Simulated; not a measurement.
## ZnIn2S4, one structure, two calculations

Cell: a computed structure from the Materials Project (it need not be an observed phase).

```cif
data_ZnIn2S4
_symmetry_space_group_name_H-M 'P-3m1'
_symmetry_Int_Tables_number 164
_cell_length_a 3.9236
_cell_length_b 3.9236
_cell_length_c 26.6088
_cell_angle_alpha 90.000
_cell_angle_beta 90.000
_cell_angle_gamma 120.000
loop_
_atom_site_label
_atom_site_type_symbol
_atom_site_symmetry_multiplicity
_atom_site_Wyckoff_symbol
_atom_site_fract_x
_atom_site_fract_y
_atom_site_fract_z
Zn Zn 2 d 0.3333 0.6667 0.5784
In3 In 2 d 0.3333 0.6667 0.1061
In5 In 2 c 0.0000 0.0000 0.7424
S7 S 2 d 0.6667 0.3333 0.5718
S8 S 2 d 0.3333 0.6667 0.1967
S9 S 2 d 0.6667 0.3333 0.0633
S12 S 2 d 0.6667 0.3333 0.3031
```

One atom of each set is listed.

First run. Method: Kohn–Sham DFT, PBE, plane waves and PAW, scalar-relativistic, 420 eV cutoff, Γ-centred 8×8×1 k-points, Fermi–Dirac smearing 0.02 eV.

| site | V_zz (10²¹ V/m²) | η |
| --- | --- | --- |
| Zn | 11.57 | 0.00 |
| In3 | -9.45 | 0.00 |
| In5 | 7.52 | 0.00 |
| S7 | -11.16 | 0.00 |
| S8 | 11.98 | 0.00 |
| S9 | -5.94 | 0.00 |
| S12 | -4.77 | 0.00 |

Second run. The same atoms and settings, except that the mesh is 10×10×2 and the Fermi–Dirac smearing is 0.05 eV.

Q: What does the second run give?

A: 

```csv
site,V_zz,η,change of V_zz
Zn,11.71,0.00,+0.14
In3,-9.45,0.00,0.00
In5,7.53,0.00,+0.01
S7,-10.71,0.00,+0.45
S8,12.03,0.00,+0.05
S9,-5.93,0.00,+0.01
S12,-4.74,0.00,+0.03
```

The largest change of V_zz is on S7, from -11.16 to -10.71. In per cent, |V_zz| changes by +1 on Zn, 0 on In, -4 to 0 on S (all sites that start above 2).

Without spin–orbit coupling (the program notes it for In) the gradients can shift by some per cent, and by up to a factor of two, as the program warns. Semilocal functionals make gaps too small and can close them, so the real compound need not be a metal.

Of two timed runs behind this (inputs of 14 atoms), the shorter took 28 s of wall time and the longer 69 s, on one thread of Arm Neoverse V2. Launch command: `dft run input.yaml --threads 1 --pin off --max-ram 2560MiB --backend cpu --events-out ev --progress --plain --runs-dir out`. The hosts were shared with other jobs. The program was a development build.
